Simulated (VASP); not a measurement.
Wanted: the native input for a VASP 6.6.1 run.

* Task: relaxation of cell and atoms
* Functional: r2SCAN
* Dispersion: rVV10
* Potentials or basis: VASP PAW PBE potentials, release 64 (Se, Mo_sv)
* Cutoff: 600 eV
* k mesh: 12 × 12 × 1
* Occupations: gaussian, width 0.03 eV
* Spin: no spin polarisation
* Further INCAR settings: ALGO = Normal; EDIFF = 1e-06; IBRION = 2; EDIFFG = -0.01; NSW = 90; ISIF = 3

The structure of MoSe2 lies in POSCAR:

```
MoSe2
1.0
    3.2880000000      0.0000000000      0.0000000000
   -1.6440000000      2.8474915300      0.0000000000
    0.0000000000      0.0000000000     21.2250000000
Se Mo
2 1
Direct
    0.3333333300      0.6666666700      0.4240282700
    0.3333333300      0.6666666700      0.5759717300
    0.6666666700      0.3333333300      0.5000000000
```

These files were run (other wordings do the same):

INCAR

```
SYSTEM = MoSe2
  ALGO = Normal
  BPARAM = 11.95
  CPARAM = 0.0093
  EDIFF = 1E-6
  EDIFFG = -0.01
  ENCUT = 600
  IBRION = 2
  ISIF = 3
  ISMEAR = 0
  IVDW_NL = 2
  LASPH = .True.
  LATTICE_CONSTRAINTS = .TRUE. .TRUE. .FALSE.
  LCHARG = .False.
  LMIXTAU = .True.
  LREAL = .False.
  LUSE_VDW = .True.
  LWAVE = .False.
  METAGGA = R2SCAN
  NELM = 120
  NSW = 90
  PREC = Accurate
  SIGMA = 0.03
```

KPOINTS

```
k-points
0
Gamma
  12 12 1
  0 0 0
```

Potentials or basis: VASP PAW PBE potentials, release 64 (Se, Mo_sv).

The run is started by

```console
$ cat potpaw_PBE.64/Se/POTCAR potpaw_PBE.64/Mo_sv/POTCAR > POTCAR
$ mpirun -np 1 vasp_std > vasp.out
```

Results of the run:

* Relaxed volume: 67.02 Å³/atom
* Relaxed cell: a = 3.307 Å, b = 3.307 Å, c = 21.225 Å, α = 90.00°, β = 90.00°, γ = 120.00°
* Space group after relaxing (to 0.05 Å): P-6m2 (No. 187)
* Energy gained by relaxing: 24.0 meV/atom
* Ionic steps: 10
* Largest force after relaxing: 0.006 eV/Å
* Band gap on the k mesh: 1.57 eV, direct

Caveat: the PAW data sets were made with another functional, which shifts forces and pressure a little.

Run time: 110 min on 1 thread of Intel(R) Xeon(R) Platinum 8488C (Sapphire Rapids), with other jobs on the host, peak memory 0.96 GiB.
